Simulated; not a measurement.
# InTe (Fm-3m): a series of runs

The runs below take InTe through band structure, single point, equation of state, with LDA, PBE+D3(BJ).

All numbers are computed with an electronic-structure code; they aren't measurements. Logs are shortened: lines on timing, memory, paths and dates and some standing lists are left out, and cuts for length are marked.

### 1 The structure

The structure is cubic, space group Fm-3m (No. 225). Conventional cell: a = 6.160 Å, b = 6.160 Å, c = 6.160 Å, α = 90.00°, β = 90.00°, γ = 90.00°. Te (site symmetry m-3m) is surrounded by 6 In at 3.08 Å. Around In (site symmetry m-3m) lie 6 Te at 3.08 Å.

### 2 Band structure, LDA, spin-orbit coupling, no magnetisation

File input.yaml:

```yaml
crystal:
  lattice:
    - [0.0, 3.08, 3.08]
    - [3.08, 0.0, 3.08]
    - [3.08, 3.08, 0.0]
  atoms:
    - { symbol: Te, position: [0.5, 0.5, 0.5] }
    - { symbol: In, position: [0.0, 0.0, 0.0] }
hamiltonian:
  xc: lda
  pseudopotentials: { kind: paw_fr }
magnetization:
  noncollinear: true
  spin_orbit: true
kpoints:
  mp_grid: { grid: [8, 8, 8] }
  band_path:
    path:
      - [[0.0, 0.0, 0.0], [0.5, 0.0, 0.5], [0.5, 0.25, 0.75], [0.375, 0.375, 0.75], [0.0, 0.0, 0.0], [0.5, 0.5, 0.5], [0.625, 0.25, 0.625], [0.5, 0.25, 0.75], [0.5, 0.5, 0.5], [0.375, 0.375, 0.75]]
      - [[0.625, 0.25, 0.625], [0.5, 0.0, 0.5]]
    npoints: 14
scf:
  occupations: { method: fermi_dirac, width: 0.05 }
  n_extra_bands: 6
output:
  forces: true
  stress: true
  eigenvalues: true
  fatbands: true
  write_density: true
  write_potential: true
  elf: true
  volumetric_format: npy
```

Potentials or basis: built-in PAW.

Run with:

```bash
$ dft run input.yaml --threads 2 --pin off --max-ram 5120MiB --backend cpu --events-out ev --progress --plain --runs-dir out
```

The log of the run:

```text
Warning: RAYON_NUM_THREADS=2 ignored (pool sized by the plan → 2); use --threads N
scf.n_extra_bands = 6 over 29 filled bands (N_el = 29.0): the run solves 35 bands
Engine: dft, aarch64-unknown-linux-gnu
Pseudopotentials: kind: paw_fr
Pseudopotential: Te, paw_fr, valence charge 16, recommended cutoff 420 eV (normal), Te.paw#standard-fr
Pseudopotential: In, paw_fr, valence charge 13, recommended cutoff 420 eV (normal), In.paw#standard-fr
Functional definition: SPW92
  exchange = slater_x
  correlation = pw_c
non-collinear run that drives no moment, with spin-orbit: no starting moment large enough to seed its density (crystal.atoms[].spin), no starting occupations that ask for one, no magnetisation constraint and no magnetic field, so the semilocal B_xc is pinned to zero
Crystal: 2 atoms, lattice volume = 58.436 Å³
Basis set: ecut = 420 eV, 1139 PW (Γ)
Bands: 35, of which v1, the nominal top of the filled ones, is band 29 counted from 1 (28 counted from 0)
Symmetry: 48 space group operations + 48 with time reversal
Magnetic group: BNS 225.117 (UNI 1619), of the structure as read, at distance tolerance 3.9e-5 Å
k-points: 29 of 512
Projection manifold: j_resolved (fully-relativistic pseudo-atomic orbitals)
Non-local potential: Te, projectors of the file, l = 0: 2, l = 1: 4, l = 2: 4, l = 3: 4
Non-local potential: In, projectors of the file, l = 0: 2, l = 1: 4, l = 2: 4, l = 3: 4
PAW form: soft (Blöchl's): semilocal exchange-correlation on the pseudo side does not see the compensation charge
PAW frozen core: Te, regenerated for the run's functional, and the local potential with it (the file was generated under x = pbe(κ = 0.804, μ = 0.2195149727645171), c = pbe(β = 0.06672455060314922))
PAW frozen core: In, regenerated for the run's functional, and the local potential with it (the file was generated under x = pbe(κ = 0.804, μ = 0.2195149727645171), c = pbe(β = 0.06672455060314922))
PAW one-centre angular grid: Te, 590 points (default); XC on 64 Gauss nodes
PAW one-centre angular grid: In, 590 points (default); XC on 64 Gauss nodes
Initial density: superposition of atomic densities (chi_scale 0.1, normalization cell, long waves kept (reshape's long-wave potential 0.00 eV rms))
Initial wavefunctions: pseudopotential atomic-orbital guess
Functional: x = slater, c = lda
SCF iter   1: F=—  HF=-12289.416098 eV  |F-HF|=—  |Δ(HF+E_count)|=         —  Δρ=1.48e-2  dr2=1.04e-1  dr2_m=0.00e0 (ungated)  ethr=3.10e-3  |M|=0.00e0 ∫|m|=0.00e0 μB  |m|>n=0.0e0 m-floor=0.0e0 τ_xc=0.0e0  β_m=0.30  ⟨swp⟩=9.1  Hψ=5908  notcnv=0  defer=6
preconditioner: auto → none  [insulator: Δε(μ)=0.139 eV  Ē_g=13.357 eV  σ=0.050 eV  W_gap=0.57  n_scr=14 (ndim 8)  ℏωp=21.2 eV  f_vac=0.000  D(μ)=1.28/eV (n_scr^D=8)  ε∞_Penn≈3.5]
SCF iter   2: F=—  HF=-12289.388719 eV  |F-HF|=—  |Δ(HF+E_count)|=   2.74e-2  Δρ=9.21e-3  dr2=3.63e-2  dr2_m=0.00e0 (ungated)  ethr=3.57e-4  |M|=0.00e0 ∫|m|=0.00e0 μB  |m|>n=0.0e0 m-floor=0.0e0 τ_xc=0.0e0  β_m=0.50  ⟨swp⟩=2.2  Hψ=1464  notcnv=0  defer=28
SCF iter   3: F=—  HF=-12289.378319 eV  |F-HF|=—  |Δ(HF+E_count)|=   1.04e-2  Δρ=2.04e-3  dr2=1.84e-3  dr2_m=0.00e0 (ungated)  ethr=1.25e-4  |M|=0.00e0 ∫|m|=0.00e0 μB  |m|>n=0.0e0 m-floor=0.0e0 τ_xc=0.0e0  β_m=0.54  ⟨swp⟩=2.1  Hψ=1922  notcnv=0  defer=28
SCF iter   4: F=—  HF=-12289.377941 eV  |F-HF|=—  |Δ(HF+E_count)|=   3.78e-4  Δρ=2.26e-4  dr2=2.23e-5  dr2_m=0.00e0 (ungated)  ethr=6.36e-6  |M|=0.00e0 ∫|m|=0.00e0 μB  |m|>n=0.0e0 m-floor=0.0e0 τ_xc=0.0e0  β_m=0.56  ⟨swp⟩=2.5  Hψ=1568  notcnv=0  defer=28
SCF iter   5: F=—  HF=-12289.377931 eV  |F-HF|=—  |Δ(HF+E_count)|=   9.80e-6  Δρ=5.45e-5  dr2=1.34e-6  dr2_m=0.00e0 (ungated)  ethr=7.69e-8  |M|=0.00e0 ∫|m|=0.00e0 μB  |m|>n=0.0e0 m-floor=0.0e0 τ_xc=0.0e0  β_m=0.59  ⟨swp⟩=2.0  Hψ=1835  notcnv=0  defer=28
SCF iter   6: F=-12289.377931 eV  HF=-12289.377931 eV  |F-HF|=2.59e-8  |Δ(HF+E_count)|=   8.57e-8  Δρ=1.23e-5  dr2=3.13e-8  dr2_m=0.00e0 (ungated)  ethr=3.45e-10  |M|=0.00e0 ∫|m|=0.00e0 μB  |m|>n=0.0e0 m-floor=0.0e0 τ_xc=0.0e0  ⟨swp⟩=14.8  Hψ=8189  notcnv=0
SCF 1 converged in 6 iterations: F = -12289.377931 eV  dr2 = 3.13e-8
  Residual-converged pass: ⟨swp⟩=1.1  Hψ=1133  notcnv=0  max |occ|·‖R‖ = 7.0e-9 eV (tolerance 1.0e-8 eV)  dr2=3.13e-8  dr2_m=0.00e0 (ungated)  dr2_onsite=3.18e-8  max |Δocc| = 6.5e-10
NSCF: frozen V_eff on 142 k-points
SCF converged after 6 iterations
Magnetization: |M| = 0.0000 μB,  M = (+0.0000, +0.0000, +0.0000) μB
Absolute magnetization: 0.0000 μB (∫|m|)
  site 0: m = (+0.0000, +0.0000, +0.0000) μB, |m| = 0.0000 μB  (R = 1.27 Å)
  site 1: m = (+0.0000, +0.0000, +0.0000) μB, |m| = 0.0000 μB  (R = 1.27 Å)
Free energy (F): -12289.377931 eV
Harris-Foulkes:  -12289.377931 eV  (|F-HF|=2.59e-8)
Internal energy: -12289.367194 eV  (E = F + TS)
E sigma→0 (E₀):  -12289.372563 eV
Entropy (-TS):   -0.010737 eV (-5.368 meV/atom)
Fermi energy:    9.615147 eV
--- Per-component energies (eV) ---
  E_band       = -284.241679
  E_kinetic    = 424.923814
  E_local      = -2328.709113  (includes V_loc(G=0)·N_el)
  E_nonlocal   = 65.731323
  E_hartree    = 1222.062859
  E_xc         = -338.240203
  E_vxc        = -206.804795  (∫ρ·V_xc dr)
  E_paw        = -8528.771710  (= ΣΔE_a)
  E_vpaw       = -683.505075  (= ΣTr[D̂ρ^β])
  E_aug_tail   = -0.000152  (compensation charges beyond the density's cutoff)
  E_ewald      = -2807.340929
  E_core_change = 0.976917  (= ΣΔE_core)
  E_smearing   = -0.010737  (= −TS)
  E_closure    = 0.000000  (closes the sum)
  Σ components = -12289.377931   (vs F -12289.377931, Δ=0.00e0)
--- Forces (eV/Å), atoms counted from 1 ---
  atom   1  Te    -0.00000000    -0.00000000     0.00000000
  atom   2  In    -0.00000000     0.00000000     0.00000000
  max |Σ_I F_I| component: 5.72e-27 eV/Å
--- Stress (GPa, compression-positive) ---
       -1.200898      -0.000000       0.000000
       -0.000000      -1.200898       0.000000
       -0.000000      -0.000000      -1.200898
  P = ⅓ Tr σ = -1.2009 GPa (-12.009 kbar)
--- Band table (eV; the first three rows and the last of 29) ---
  k-point 0: bands = ["-28.1916", "-28.1916", "-28.1916", "-28.1916", "-26.7177", "-26.7177", "-26.7177", "-26.7177", "-26.7147", "-26.7147", "-5.5412", "-5.5412", "-5.5412", "-5.5412", "-4.6871", "-4.6871", "-4.6871", "-4.6871", "-4.6712", "-4.6712", "-3.0951", "-3.0951", "7.1699", "7.1699", "7.3161", "7.3161", "8.2453", "8.2453", "8.2453", "8.2453", "14.2740", "14.2740", "15.0305", "15.0305", "15.0305"]
  k-point 1: bands = ["-28.1915", "-28.1915", "-28.1915", "-28.1915", "-26.7177", "-26.7177", "-26.7176", "-26.7176", "-26.7146", "-26.7146", "-5.5428", "-5.5428", "-5.5404", "-5.5404", "-4.6917", "-4.6917", "-4.6861", "-4.6861", "-4.6690", "-4.6690", "-2.9667", "-2.9667", "5.8084", "5.8084", "7.6022", "7.6022", "8.2632", "8.2632", "9.1623", "9.1623", "13.4860", "13.4860", "14.0016", "14.0016", "14.1077"]
  k-point 2: bands = ["-28.1914", "-28.1914", "-28.1912", "-28.1912", "-26.7177", "-26.7177", "-26.7172", "-26.7172", "-26.7143", "-26.7143", "-5.5467", "-5.5467", "-5.5387", "-5.5387", "-4.7029", "-4.7029", "-4.6834", "-4.6834", "-4.6635", "-4.6635", "-2.6124", "-2.6124", "4.2569", "4.2569", "7.7029", "7.7029", "8.3289", "8.3289", "10.0963", "10.0963", "12.3793", "12.3793", "12.8191", "12.8191", "12.8725"]
  k-point 28: bands = ["-28.1910", "-28.1910", "-28.1909", "-28.1909", "-26.7173", "-26.7173", "-26.7170", "-26.7170", "-26.7136", "-26.7136", "-5.5832", "-5.5832", "-5.5391", "-5.5391", "-4.7675", "-4.7675", "-4.6893", "-4.6893", "-4.6475", "-4.6475", "-1.3194", "-1.3194", "3.9790", "3.9790", "5.0112", "5.0112", "5.2417", "5.2417", "9.8506", "9.8506", "12.0715", "12.0715", "14.7827", "14.7827", "14.9825"]
```

Wall time 31 s (2 threads of Arm Neoverse V2, shared host); peak memory 0.62 GiB.

Results:

| Property | Result |
| --- | --- |
| Free energy | -12289.3779 eV |
| Pressure | -1.2 GPa |
| Band gap on the k mesh | none (metal or under the smearing width) |

Levels at the corners of the path, in eV from the Fermi level:
| point | band 26 | band 27 | band 28 | band 29 | band 30 | band 31 | band 32 | band 33 | band 34 | band 35 |
| --- | --- | --- | --- | --- | --- | --- | --- | --- | --- | --- |
| Γ | -2.30 | -1.37 | -1.37 | -1.37 | -1.37 | 4.66 | 4.66 | 5.42 | 5.42 | 5.42 |
| X | -4.18 | -3.56 | -3.56 | -3.08 | -3.08 | 2.74 | 2.74 | 6.36 | 6.36 | 7.09 |
| W | -4.60 | -4.37 | -4.37 | 0.24 | 0.24 | 2.46 | 2.46 | 5.17 | 5.17 | 5.37 |
| K | -4.88 | -2.81 | -2.81 | -1.51 | -1.51 | 3.93 | 3.93 | 4.65 | 4.65 | 5.72 |
| Γ | -2.30 | -1.37 | -1.37 | -1.37 | -1.37 | 4.66 | 4.66 | 5.42 | 5.42 | 5.42 |
| L | -1.73 | -1.12 | -1.12 | 0.98 | 0.98 | 1.75 | 1.75 | 1.99 | 1.99 | 2.01 |
| U | -4.88 | -2.81 | -2.81 | -1.51 | -1.51 | 3.93 | 3.93 | 4.65 | 4.65 | 5.72 |
| W | -4.60 | -4.37 | -4.37 | 0.24 | 0.24 | 2.46 | 2.46 | 5.17 | 5.17 | 5.37 |
| L | -1.73 | -1.12 | -1.12 | 0.98 | 0.98 | 1.75 | 1.75 | 1.99 | 1.99 | 2.01 |
| K | -4.88 | -2.81 | -2.81 | -1.51 | -1.51 | 3.93 | 3.93 | 4.65 | 4.65 | 5.72 |
| U | -4.88 | -2.81 | -2.81 | -1.51 | -1.51 | 3.93 | 3.93 | 4.65 | 4.65 | 5.72 |
| X | -4.18 | -3.56 | -3.56 | -3.08 | -3.08 | 2.74 | 2.74 | 6.36 | 6.36 | 7.09 |

Caveat: the PAW data sets come from PBE, with cores solved anew for the run's functional, which leaves a small shift of forces and pressure.

(Part 1 of 2 ends here.)
